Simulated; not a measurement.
## Pressure against volume: LaS

```yaml
crystal:
  lattice:
    - [0.00000, 2.92100, 2.92100]
    - [2.92100, 0.00000, 2.92100]
    - [2.92100, 2.92100, 0.00000]
  atoms:
    - { symbol: La, position: [0.00000, 0.00000, 0.00000] }
    - { symbol: S, position: [0.50000, 0.50000, 0.50000] }
```

The cell is COD entry 9008660, as deposited and not checked against the literature; nothing was relaxed. It is an old determination, and later ones may differ.

No spin–orbit coupling, which matters for the heavy atoms here.

All numbers are computed: DFT, PBE, all-electron LAPW, scalar-relativistic; DFT, PBE, PAW with the program's default frozen-core files, scalar-relativistic.

For LAPW: a Γ-centred 9×9×9 k mesh, Fermi–Dirac smearing of 0.03 eV, basis error target 0.5 meV/atom, no spin polarisation. PAW takes a cutoff of 420 eV at this cell. The runs share mesh, smearing and spin set-up. Plane-wave (PAW) pressures include the program's estimate of the Pulay term.

The cell above is scaled evenly, with fractional coordinates and shape held.

```csv
V/V(cell),V (Å³/atom),"P, LAPW (GPa)","P, PAW (GPa)","free energy over the lowest listed, PAW (meV/atom)"
0.9405,23.440,7.92,7.88,45.0
0.9700,24.175,4.61,4.57,16.6
1.0000,24.923,1.74,1.71,2.1
1.0300,25.670,-0.70,-0.73,0.0
1.0600,26.418,-2.77,-2.80,8.4
```

**Question.** What do Birch–Murnaghan fits to the pressures give?

**Answer.** LAPW: V0 = 25.44 Å³/atom, B0 = 80 GPa, B0′ = 4.5; PAW: V0 = 25.43 Å³/atom, B0 = 80 GPa, B0′ = 4.5.

PAW's V0 lies -0.03 % from the all-electron value and its B0 0.0 %. Symmetry fixes shape and coordinates here, so this is the relaxed modulus.

Time and hardware: 10 timed runs behind this (inputs of 2 atoms) took 3.5 to 15 s of wall time each (median 7.7 s), on one thread (processor not recorded). Launch command: `dft run input.yaml --threads 1 --pin off --max-ram 2048MiB --backend cpu --events-out ev --progress --plain --runs-dir out`. The program was a development build.
